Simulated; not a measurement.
SrHfO3 (I4/mcm) from a database of computed structures was relaxed with 3 functionals in a plane-wave code, cell and atoms free, the symmetry of the start kept (meshes: PBE 6×6×6, r2SCAN 6×6×6, PBEsol 6×6×6). Calculated for a static, non-magnetic cell.

The PBEsol result:
```cif
data_structure
_symmetry_space_group_name_H-M 'I4/mcm'
_symmetry_Int_Tables_number 140
_cell_length_a 5.7144
_cell_length_b 5.7144
_cell_length_c 8.2712
_cell_angle_alpha 90.000
_cell_angle_beta 90.000
_cell_angle_gamma 90.000
_cell_volume 270.09
loop_
_atom_site_label
_atom_site_type_symbol
_atom_site_symmetry_multiplicity
_atom_site_Wyckoff_symbol
_atom_site_fract_x
_atom_site_fract_y
_atom_site_fract_z
_atom_site_occupancy
Sr1 Sr 4 b 0.50000 0.00000 0.25000 1
Hf1 Hf 4 c 0.50000 0.50000 0.00000 1
O1 O 8 h 0.19258 0.69258 0.00000 1
O2 O 4 a 0.50000 0.50000 0.25000 1
```

It is tetragonal, I4/mcm (No. 140); a = 5.714 Å, c = 8.271 Å in the conventional setting, 13.50 Å³ an atom. Around Sr lie 8 O at 2.59–2.86 Å; around Hf lie 6 O at 2.07 Å; around O lie 2 Hf at 2.07 Å and 2 Sr at 2.59 Å; around O lie 2 Hf at 2.07 Å and 4 Sr at 2.86 Å.

(1) Order the functionals by the relaxed volume, smallest first.
A. r2SCAN
B. PBE
C. PBEsol

(2) How does the cell change with r2SCAN?

(3) What lattice does PBE give?

(4) Held at the r2SCAN cell, what mean stress does PBE find, and does its sign point to its own minimum?

Answers

(1) C (13.50 Å³/atom), A (13.68 Å³/atom), B (13.99 Å³/atom).

(2) a = 5.743 Å, c = 8.294 Å; the volume differs by +1.3 % from PBEsol's. Sr is surrounded by 8 O at 2.61–2.87 Å; Hf is surrounded by 6 O at 2.07–2.08 Å; O is surrounded by 2 Hf at 2.08 Å and 2 Sr at 2.61 Å (further sites aren't listed).

(3) a = 5.788 Å, c = 8.350 Å; the volume differs by +3.6 % from PBEsol's. Around Sr lie 8 O at 2.63–2.89 Å; around Hf lie 6 O at 2.09 Å; around O lie 2 Hf at 2.09 Å and 2 Sr at 2.63 Å (further sites aren't listed).

(4) Yes. PBE +3.91 GPa, and its relaxed volume is +2.3 % from r2SCAN's. Compression counts positive, so a positive stress asks for a larger cell.

Wall time of the runs with 10 atoms in the input: PBE band structure, 19 s; PBEsol relaxation, 54 s; PBE relaxation, 72 s; r2SCAN relaxation, 1.9 min. They ran on 4 threads of Intel Xeon at 2.5 GHz (Skylake/Cascade Lake). Launch command: `dft run input.yaml --threads 4 --pin off --max-ram 6451MiB --backend cpu --events-out ev --progress --plain --runs-dir out`. Each time covers all that its run computed. The hosts were shared, and the program was a development build.
